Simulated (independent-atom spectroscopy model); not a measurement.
Electron backscattering and penetration of BaCo₂As₂

Material: BaCo₂As₂, density 6.779 g/cm³ (from a DFT-relaxed cell). Monte Carlo simulation with 6000 electron tracks, free-atom Dirac elastic cross sections and the Joy-Luo stopping power; no straggling, secondaries or channelling.

Input settings:

```yaml
task: "sem"
elements: ["Ba", "Co", "As"]
counts: [1, 2, 2]
density: 6.779   # g/cm^3
beam_energy: [3, 10, 25]   # keV
tilt: 0   # deg
```

Beam tilt 0° from the normal.

| beam (keV) | backscatter coefficient | mean exit energy / beam energy | depth holding 99 % of tracks (nm) | median deposition depth (nm) | radius holding 90 % of exits (nm) |
| --- | --- | --- | --- | --- | --- |
| 3 | 0.34 | 0.72 | 72 | 22 | 35 |
| 10 | 0.34 | 0.71 | 450 | 140 | 240 |
| 25 | 0.35 | 0.71 | 2000 | 600 | 1100 |

Run: 1.3 s of CPU time on 1 thread of Intel(R) Xeon(R) Processor @ 2.60GHz (shared host), peak memory 0.87 GiB.
